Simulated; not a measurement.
**MgB4: the band gap up the ladder of functionals**

The task here is to estimate one member of a computed series from the others.

The runs shown are made with an electronic-structure code. PAW datasets, plane waves. No spin polarisation and no zero-point or thermal motion.

## Starting point

The cell was relaxed beforehand with r2SCAN.

The symmetry is Pnma (No. 62, orthorhombic); conventional cell a = 5.483 Å, b = 4.380 Å, c = 7.399 Å, 8.88 Å³ an atom. Around Mg lie 9 B at 2.36–2.68 Å; around B lie 4 B at 1.70–1.81 Å and 1 Mg at 2.36 Å; around B lie 6 B at 1.75–1.82 Å; around B lie 5 B at 1.68–1.82 Å and 2 Mg at 2.41–2.47 Å.

Coordinates:

```xyz
20
Lattice="5.4828 0.0000 0.0000 0.0000 4.3797 0.0000 0.0000 0.0000 7.3992" Properties=species:S:1:pos:R:3 pbc="T T T"
Mg    2.5046    3.2848    4.7254
Mg    2.9782    1.0949    2.6738
Mg    5.2459    3.2848    6.3733
Mg    0.2368    1.0949    1.0258
B     4.2687    3.2848    1.1273
B     1.2140    1.0949    6.2719
B     1.5274    3.2848    2.5723
B     3.9554    1.0949    4.8268
B     5.1965    3.2848    2.6063
B     0.2863    1.0949    4.7929
B     2.4551    3.2848    1.0933
B     3.0277    1.0949    6.3058
B     2.0129    4.1253    6.9346
B     3.4698    1.9355    0.4645
B     4.7543    2.4442    4.1641
B     0.7284    0.2544    3.2350
B     3.4698    0.2544    0.4645
B     2.0129    2.4442    6.9346
B     0.7284    1.9355    3.2350
B     4.7543    4.1253    4.1641
```

The first run:

input.yaml

```yaml
crystal:
  lattice:
    - [5.4827684966, 0.0, 0.0]
    - [0.0, 4.3796886404, 0.0]
    - [0.0, 0.0, 7.3991583953]
  atoms:
    - { symbol: Mg, position: [0.4568040409, 0.75, 0.638641089] }
    - { symbol: Mg, position: [0.5431959591, 0.25, 0.361358911] }
    - { symbol: Mg, position: [0.9568040409, 0.75, 0.861358911] }
    - { symbol: Mg, position: [0.0431959591, 0.25, 0.138641089] }
    - { symbol: B, position: [0.7785753749, 0.75, 0.1523511676] }
    - { symbol: B, position: [0.2214246251, 0.25, 0.8476488324] }
    - { symbol: B, position: [0.2785753749, 0.75, 0.3476488324] }
    - { symbol: B, position: [0.7214246251, 0.25, 0.6523511676] }
    - { symbol: B, position: [0.947785442, 0.75, 0.3522374052] }
    - { symbol: B, position: [0.052214558, 0.25, 0.6477625948] }
    - { symbol: B, position: [0.447785442, 0.75, 0.1477625948] }
    - { symbol: B, position: [0.552214558, 0.25, 0.8522374052] }
    - { symbol: B, position: [0.3671407693, 0.9419188637, 0.937217768] }
    - { symbol: B, position: [0.6328592307, 0.4419188637, 0.062782232] }
    - { symbol: B, position: [0.8671407693, 0.5580811363, 0.562782232] }
    - { symbol: B, position: [0.1328592307, 0.0580811363, 0.437217768] }
    - { symbol: B, position: [0.6328592307, 0.0580811363, 0.062782232] }
    - { symbol: B, position: [0.3671407693, 0.5580811363, 0.937217768] }
    - { symbol: B, position: [0.1328592307, 0.4419188637, 0.437217768] }
    - { symbol: B, position: [0.8671407693, 0.9419188637, 0.562782232] }
kpoints:
  mp_grid: { grid: [6, 6, 4] }
  band_path:
    path:
      - [[0.0, 0.0, 0.0], [0.5, -8.93887431769e-35, -2.887751312748e-35], [0.5, 0.5, 1.666462004751e-34], [3.915656004821e-51, 0.5, 1.955237136026e-34], [0.0, 0.0, 0.0], [-5.126200687341e-52, 8.831533263337e-51, 0.5], [0.5, -8.93887431769e-35, 0.5], [0.5, 0.5, 0.5], [6.29351937659e-51, 0.5, 0.5], [-5.126200687341e-52, 8.831533263337e-51, 0.5]]
      - [[0.5, -8.93887431769e-35, -2.887751312748e-35], [0.5, -8.93887431769e-35, 0.5]]
      - [[3.915656004821e-51, 0.5, 1.955237136026e-34], [6.29351937659e-51, 0.5, 0.5]]
      - [[0.5, 0.5, 1.666462004751e-34], [0.5, 0.5, 0.5]]
    npoints: 10
hamiltonian:
  xc: pbe
scf:
  occupations: { method: fermi_dirac, width: 0.02 }
  n_extra_bands: 9
output:
  forces: true
  stress: true
  eigenvalues: true
  write_density: true
  write_potential: true
  elf: true
  volumetric_format: npy
```

Among the steps run: PBE bands along the symmetry lines; Single point with r2SCAN; HSE06 at the same geometry; Single point with PBE0.

One of the session's tables, all rows but one given; the rest of the session is left out.

```
 level  gap (eV)
   PBE      0.37
r2SCAN         ?
 HSE06      0.67
  PBE0      1.26
```

Q: Estimate the row for r2SCAN from the others.

As computed: gap (eV): 0.44. In the column «gap (eV)» it lies between PBE (0.37) and HSE06 (0.67).

Meshes: PBE 6×6×4, r2SCAN 6×6×4, HSE06 4×4×2, PBE0 4×4×2

What this shows: The gap runs from 0.37 eV (PBE) to 1.26 eV (PBE0). Against HSE06, PBE is short by 0.30 eV, at 55 % of it, and r2SCAN 66 %. PBE0 lies 0.59 eV above HSE06, which differs from it by screening the long-range exchange.

Caveats from the session: Warnings in the runs' records: stress scf threshold loose, stress exchange threshold loose.

Wall time of the runs with 20 atoms in the input: r2SCAN single point, 15 s; PBE band structure, 16 s; HSE06 single point, 85 s; PBE0 single point, 97 s. They ran on one NVIDIA H100 GPU, with 2 threads of AMD EPYC 7R13 (Zen 3). The times give a sense of scale, and aren't a controlled comparison. The hosts were shared, and the program was a development build.
